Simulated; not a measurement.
The system is ScB2.

```
Sc B
1.0
     3.15000    0.00000    0.00000
    -1.57500    2.72798    0.00000
     0.00000    0.00000    3.52000
Sc B
1 2
Direct
  0.00000 0.00000 0.00000
  0.66667 0.33333 0.50000
  0.33333 0.66667 0.50000
```

Base run:

| Property | Result |
| --- | --- |
| Program | unnamed code |
| Functional | PBEsol |
| Potentials or basis | built-in PAW |
| Cutoff | 420 eV |
| Density cutoff | 1680 eV |
| k mesh | 10 × 10 × 8 |
| Occupations | fermi-dirac, width 0.05 eV |
| Spin | no spin polarisation |
| Hubbard terms | Sc d U = 5 eV |

Its results: band gap on the k mesh none (metal or under the smearing width); pressure 1.9 GPa.

**Question.** After a change of settings the same cell gave: band gap on the k mesh none (metal or under the smearing width); pressure 3.4 GPa. Which change was it?
A. hubbard terms from Sc d U = 5 eV to Sc d U = 1 eV
B. occupations from fermi-dirac, width 0.05 eV to gaussian, width 0.05 eV; hubbard terms from Sc d U = 5 eV to none; hubbard projectors from ortho-atomic (the default) to none
C. hubbard terms from Sc d U = 5 eV to Sc d U = 6 eV
D. hubbard terms from Sc d U = 5 eV to none; hubbard projectors from ortho-atomic (the default) to none

**Answer.** C.

Caveats: U without spin polarisation on a metal has little footing; the PAW data sets come from PBE, with cores solved anew for the run's functional, which leaves a small shift of forces and pressure; the U is typed as a test and isn't derived for this compound.

Not every run made on this cell is shown here.

Wall times with 3 atoms in the input: PBEsol band structure, 0.87 s on 2 threads of AMD EPYC 9R45 (Zen 5); PBEsol+U band structure (7 runs), 1.2 to 1.5 s each on 2 threads of AMD EPYC 9R45 (Zen 5); PBEsol single point, 1.6 s on one thread of Intel Xeon at 2.3 GHz. This isn't a like-for-like benchmark. The hosts were shared, so the times are rough. The program was a development build.
